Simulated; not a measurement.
# A series in volume per atom on YTe

Periodic Kohn-Sham DFT of a crystal at fixed atoms; pressure and stress are positive in compression; the energy is the free energy less that of spherical unpolarised free atoms; site moments are those in the method's own spheres, positive along +z. The results are calculated, by an electronic-structure code.

Cell of the first row (space group Fm-3m, No. 225):
```
YTe
1.0
      0.0000     2.9858     2.9858
      2.9858     0.0000     2.9858
      2.9858     2.9858     0.0000
Y Te
1 1
Direct
  0.00000 0.00000 0.00000
  0.50000 0.50000 0.50000
```

Settings of every row: method frozen-core PAW; functional PBE; relativity scalar; k mesh 12x12x12; filling fermi-dirac; smearing width 0.05 eV; wave cutoff 420 eV; paw set soft_2.

Atom start moment: 0 on all atoms.

Limits: no spin-orbit coupling on heavy atoms.

| row | volume per atom (Å³) | pressure (GPa) |
| --- | --- | --- |
| 1 | 26.619 | 7.449 |
| 2 | 27.454 | 4.756 |
| 3 | 28.303 | ? |
| 4 | 29.152 | 0.401 |
| 5 | 30.001 | -1.318 |

Question: what pressure should row 3 give?

Worked fit of pressure. Take u = (V_r/V)^(2/3) − 1 with V_r = 28.303 Å³ an atom, which is twice the finite (Eulerian) strain; such expansions in the strain, on which the Birch-Murnaghan equation of state is built, carry the rest volume and the bulk modulus. The shown rows have u = 0.04174, 0.02051, -0.01951, -0.0381. Least squares give pressure = 2.4088 + 108.715 × u + 287.41 × u² GPa; a straight line predicts inner rows, each left out in turn, worse (root mean square 0.26 against 0.0092 GPa). The rows lie off it by 0.002, -0.003, 0.004, -0.002. The pressure vanishes at u = -0.0236, or V = 29.34 Å³ an atom, and there the bulk modulus at fixed shape and fractions is B = −V dP/dV = (2/3)(1 + u) dP/du = 61.9 GPa. The withheld row has u = 0, so the fit gives 2.4088 + 108.715 × (0) + 287.41 × (0)² = 2.409 GPa.

The calculation gave 2.41 GPa. The fit lies 0.001 GPa (0.011 % of the column's range) below it, one unit of the last digit.

Run times: 5 timed runs behind this (inputs of 2 atoms) took 7.3 to 20 s of wall time each (median 7.4 s), on one thread (processor not recorded). Launch command: `dft run input.yaml --threads 1 --pin off --max-ram 2048MiB --backend cpu --events-out ev --progress --plain --runs-dir out`. The program was a development build.
